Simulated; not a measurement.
# AlCuS₂, a database entry at a rescaled volume

```yaml
crystal:
  lattice:
    - [-2.63843, 2.63843, 5.16645]
    - [2.63843, -2.63843, 5.16645]
    - [2.63843, 2.63843, -5.16645]
  atoms:
    - { symbol: Cu, position: [0.00000, 0.00000, 0.00000] }
    - { symbol: Cu, position: [0.75000, 0.25000, 0.50000] }
    - { symbol: Al, position: [0.50000, 0.50000, 0.00000] }
    - { symbol: Al, position: [0.25000, 0.75000, 0.50000] }
    - { symbol: S, position: [0.37500, 0.39300, 0.51800] }
    - { symbol: S, position: [0.60700, 0.12500, 0.98200] }
    - { symbol: S, position: [0.87500, 0.85700, 0.48200] }
    - { symbol: S, position: [0.14300, 0.62500, 0.01800] }
```

Single point with r2SCAN, with U_eff = 5.91 eV on Cu d (all-electron-ortho-atomic projectors), collinear spin. Cutoff 500 eV, PAW datasets, 5×5×5 Γ-centred k mesh, gaussian filling (width 0.2632 eV).

The state carries no moments; the state need not be the lowest.

Give the Bader charges.

Bader charges in e: Al +2.37, Cu +0.48, S -1.42. In the mean Al gives up most and S takes most.

Metal or insulator? Give the gap.

The gap is 3.20 eV, direct at the points sampled.

What does the stress say?

The pressure is 4.4 GPa (compression positive), so with the atoms held at these fractions the cell would first expand.

Where is the largest force?

The largest is on S8 (and as large on other atoms): 0.54 eV/Å, components (0.00, -0.54, 0.00). It makes 124° with the line to a nearest neighbour, Al3 at 2.22 Å.

Origin: a database entry at a rescaled volume. Caveats: the input typed no starting moments; wide smearing.

Timing: the run behind this (8 atoms in its input) took 3.2 min of wall time on one thread (processor not recorded). The program was a development build.
